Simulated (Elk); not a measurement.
An Elk run on TmSb with settings drawn from a wide range, so not all are converged; totals and levels move with the basis, and no second program has checked them. Level of theory: Elk 11.2.3 with local patches, DFT, revPBE, all-electron APW+lo, Dirac cores, scalar-relativistic bands with second-variational spin-orbit coupling. Elk's input is in atomic units.

Command: `OMP_NUM_THREADS=1 elk` The run took about 890 s on 1 thread of a shared machine.

```
tasks
  0
  110
  115
  15
  195

xctype
  21

rgkmax
  7.5

gmaxvr
  12

lmaxapw
  8

lmaxo
  7

lmaxi
  4

nrmtscf
  2

nempty
  12

epspot
  1e-06

epsengy
  0.0001

maxscl
  100

swidth
  0.004

stype
  3

lradstp
  4

mixtype
  1

hmaxvr
  4

reducebf
  0.5

spinpol
  .true.

cmagz
  .true.

tforce
  .true.

spinorb
  .true.

sppath
  './'

avec
  0.00000000000 5.76876694065 5.76876694065
  5.76876694065 0.00000000000 5.76876694065
  5.76876694065 5.76876694065 0.00000000000

atoms
  2
  'Tm.in'
  1
  0.500000000000 0.500000000000 0.500000000000   0.000 0.000 -0.200
  'Sb.in'
  1
  0.000000000000 0.000000000000 0.000000000000   0.000 0.000 0.000

ngridk
  5 5 5
```

Muffin-tin radii in the species files: Tm 2.48, Sb 2.30 bohr.

The cell comes from COD entry 1539392, which wasn't checked; take it as a given geometry. It differs from other determinations.

Question: What does the run give?

Answer: It did not converge (100 SCF iterations).
```
Warning(gndstate): failed to reach self-consistency after 100 loops
```
